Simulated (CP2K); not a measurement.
Runs of CP2K 2026.2 on Rh. It takes space group Fm-3m (No. 225, cubic). The conventional cell has a = 3.796 Å, b = 3.796 Å, c = 3.796 Å, α = 90.00°, β = 90.00°, γ = 90.00°. Rh (site symmetry m-3m) is surrounded by 12 Rh at 2.68 Å. 

```csv
task,level,potentials or basis,EPS_DEFAULT,NGRIDS,basis sets,potentials,ADDED_MOS,gap on the mesh (eV),pressure (GPa)
band structure,PBE,POTENTIAL_UZH Rh GTH-PBE-q17; DZVP-MOLOPT-PBE-GTH basis,1.0E-10,4,Rh DZVP-MOLOPT-PBE-GTH-q17,Rh GTH-PBE-q17 of POTENTIAL_UZH,[11],none,10.9
band structure,PBE,GTH_POTENTIALS Rh GTH-PBE-q9; TZVP-MOLOPT-SR-GTH basis,1.0E-10,4,Rh TZVP-MOLOPT-SR-GTH-q9,Rh GTH-PBE-q9 of GTH_POTENTIALS,[11],none,(a)
band structure,PBE,GTH_POTENTIALS Rh GTH-PBE-q17; DZVP-MOLOPT-SR-GTH basis,1.0E-10,4,Rh DZVP-MOLOPT-SR-GTH-q17,Rh GTH-PBE-q17 of GTH_POTENTIALS,[11],none,10.2
band structure,PBE,POTENTIAL_UZH Rh GTH-PBE-q17; ccGRB-D basis,1.0E-10,4,Rh ccGRB-D-q17,Rh GTH-PBE-q17 of POTENTIAL_UZH,[11],none,13.1
band structure,PBE,GTH_POTENTIALS Rh GTH-PBE-q17; SZV-MOLOPT-SR-GTH basis,1.0E-10,4,Rh SZV-MOLOPT-SR-GTH-q17,Rh GTH-PBE-q17 of GTH_POTENTIALS,[1],none,32.4
band structure,PBE,POTENTIAL_UZH Rh GTH-PBE-q17; TZVP-MOLOPT-PBE-GTH basis,1.0E-10,4,Rh TZVP-MOLOPT-PBE-GTH-q17,Rh GTH-PBE-q17 of POTENTIAL_UZH,[11],none,9.7
band structure,PBE,POTENTIAL_UZH Rh GTH-PBE-q17; TZV2P-MOLOPT-PBE-GTH basis,1.0E-10,4,Rh TZV2P-MOLOPT-PBE-GTH-q17,Rh GTH-PBE-q17 of POTENTIAL_UZH,[11],none,9.7
```

Alike in all rows: no spin polarisation; cell as given; k mesh 12 × 12 × 12; smearing fermi-dirac 0.05 eV.

Task: Fill in the values left out.

Result: (a) 14.4.

Caveats: the basis of atomic orbitals isn't converged, which shifts pressures, moduli and gaps; a minimal basis gives rough bond lengths, pressures and levels (some runs); the pressure on the cell as given is tens of GPa (some runs).

A k mesh can miss the band edges, and the runs leave out spin-orbit coupling on Rh.

A gap of «none» marks a metal or a gap under the smearing width.

The runs don't all hold the same shells in valence.

Cost: 7 timed runs behind this (PBE band structure) took 21 s to 4 min of wall time each (median 2 min), on one thread of Arm Neoverse V1. Launch command: `OMP_NUM_THREADS=1 cp2k.psmp -i rh_bands.inp -o rh_bands.out`. The hosts were shared, so the times are rough.
